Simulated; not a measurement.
## K2MnTe2: single run

input.yaml:

```yaml
crystal:
  lattice:
    - [0.0, 0.0, 6.804977]
    - [7.40399, 0.0, 0.0]
    - [3.701995, 6.982701, -3.402489]
  atoms:
    - { symbol: Te, position: [0.8911, 0.31, 0.7822] }
    - { symbol: Te, position: [0.1089, 0.69, 0.2178] }
    - { symbol: Te, position: [0.6089, 0.0922, 0.2178] }
    - { symbol: Te, position: [0.3911, 0.9078, 0.7822] }
    - { symbol: K, position: [0.1445, 0.1835, 0.289] }
    - { symbol: K, position: [0.8555, 0.8165, 0.711] }
    - { symbol: K, position: [0.3555, 0.4725, 0.711] }
    - { symbol: K, position: [0.6445, 0.5275, 0.289] }
    - { symbol: Mn, position: [0.25, 0.0, 0.0] }
    - { symbol: Mn, position: [0.75, 0.0, 1.0] }
  symmetry: { tolerance: 0.0003 }
kpoints:
  mp_grid: { grid: [3, 3, 3], shift: [0, 0, 0] }
magnetization:
  spin_polarized: false
scf:
  occupations: { method: fermi_dirac }
  max_iter: 1
hamiltonian:
  pseudopotentials: { kind: paw }
  xc: pbe
basis:
  ecutwfc: 420
output:
  forces: true
  stress: true
  eigenvalues: true
```

Run with:

```bash
dft run input.yaml --threads 1 --pin off --max-ram 2560MiB --backend cpu --events-out ev --progress --plain --runs-dir out
```

Origin of the cell: a database entry, scaled a little.

The smearing width isn't typed, so it takes its default of 0.1 eV.

Output (shortened):

```
SCF iter   1: F=—  HF=-41872.192051 eV  Δρ=8.74e-4  dr2=1.09e-3
Error: did not converge after 1 iterations: dr2 = 1.09e-3 (threshold 1.00e-7), under the density mixer `msr1`, which `scf.mixing.algorithm: auto` chose by the deck's other keys (type `scf.mixing.algorithm: msr1` to keep it); […]
```

Q: Why did it fail?

A: It holds too few SCF iterations: `scf.max_iter` typed as 1. The run did not converge.

Time: 6.7 s on 1 thread of Arm Neoverse V2, with other jobs on the host, peak memory 0.6 GiB, from the program's own first density.
